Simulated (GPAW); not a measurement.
Pt:

```
CELL_PARAMETERS angstrom
0.00000 1.96090 1.96090
1.96090 0.00000 1.96090
1.96090 1.96090 0.00000
ATOMIC_POSITIONS crystal
Pt 0.00000 0.00000 0.00000
```

- Program: GPAW 26.7.0
- Task: relaxation of cell and atoms
- Functional: PBEsol
- Dispersion: D4
- Potentials or basis: PAW data sets generated in the run's folder for this functional
- Cutoff: 600 eV
- Basis: pw
- k mesh: 12 × 12 × 12
- Occupations: fermi-dirac, width 0.05 eV
- Spin: no spin polarisation

At the start: pressure -5.2 GPa; volume 15.08 Å³/atom.

**Question.** Where does the relaxation end?

**Answer.** Over 3 steps the energy falls by 4.6 meV/atom and the volume is 14.81 Å³/atom (-1.8 %); space group Fm-3m (No. 225, to 0.05 Å).

Step by step:
```csv
step,energy change (eV),largest force (eV/Å),pressure (GPa),volume (Å³)
1,0.0000,0.0000,-5.23,15.08
2,-0.0045,0.0000,0.82,14.76
3,-0.0046,0.0000,-0.03,14.81
```

Final structure:
```xyz
1
Lattice="0.0000 1.9490 1.9490 1.9490 0.0000 1.9490 1.9490 1.9490 0.0000" Properties=species:S:1:pos:R:3 pbc="T T T"
Pt    0.0000    0.0000    0.0000
```

Caveat: the real-space grid changes only in steps as the cell moves; pairwise dispersion overbinds metals, which lowers pressure and volume.

Time and hardware: the PBEsol+D4 cell relaxation behind this took 36 s of wall time on one thread of Arm Neoverse V1. The host was shared with other jobs, which can slow a run.
